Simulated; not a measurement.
Level of theory: DFT PBE, scalar-relativistic, plane waves, PAW. All cells share a 420 eV cutoff and Γ-centred k meshes spaced at most about 0.3 Å⁻¹ (2π included). No spin polarisation.

Each guess is relaxed in cell and atoms at zero pressure, on a coarse mesh first where it starts far from rest and then on a converged one. The steps can't lower the symmetry of the start, but it can rise. Energies are static (0 K, no zero-point motion).

Two unrelaxed guesses for SiO2:

A.

```
CELL_PARAMETERS angstrom
4.10397 0.00000 0.00000
0.00000 4.10397 0.00000
0.00000 0.00000 2.75877
ATOMIC_POSITIONS crystal
Si 0.50000 0.00000 0.74767
Si 0.00000 0.50000 0.25233
O 0.85490 0.35490 0.62567
O 0.64510 0.85490 0.37433
O 0.14510 0.64510 0.62567
O 0.35490 0.14510 0.37433
```

B.

```
CELL_PARAMETERS angstrom
5.18714 0.00000 0.00000
-2.59357 4.49219 0.00000
0.00000 0.00000 5.68000
ATOMIC_POSITIONS crystal
Si 0.00000 0.50000 0.33333
Si 0.50000 0.50000 0.66667
Si 0.50000 0.00000 0.00000
O 0.81365 0.56664 0.51589
O 0.18635 0.43336 0.51589
O 0.75299 0.18635 0.18255
O 0.24701 0.81365 0.18255
O 0.43336 0.24701 0.84922
O 0.56664 0.75299 0.84922
```

Question: Where do they end, and which end is lower?

Answer: B ends lower, by 185 meV/atom. A: P-42_1m at 7.7 Å³/atom → P4_2/mnm (rutile type) at 8.0 Å³/atom; B: P6_4 at 14.7 Å³/atom → P6_422 at 14.0 Å³/atom. Counting O atoms around Si (those within 1.25 times the shortest such distance or 1.15 times the sum of covalent radii), the end of A has Si 6 and the end of B has Si 4. End of A. Conventional cell: a = 4.236 Å, c = 2.691 Å. Si is surrounded by 6 O at 1.77–1.84 Å; O is surrounded by 3 Si at 1.77–1.84 Å. End of B. Conventional cell: a = 5.106 Å, c = 5.585 Å. Si is surrounded by 4 O at 1.62 Å; around O lie 2 Si at 1.62 Å.

Ends held by symmetry can be saddle points. Neither end is the lowest form computed: that has space group I-42d (No. 122), is reached from a cell as deposited in COD and lies 14 meV/atom below the better end. Some structure types and database cells were kept out of the candidates from the start, so a known form may be missing.
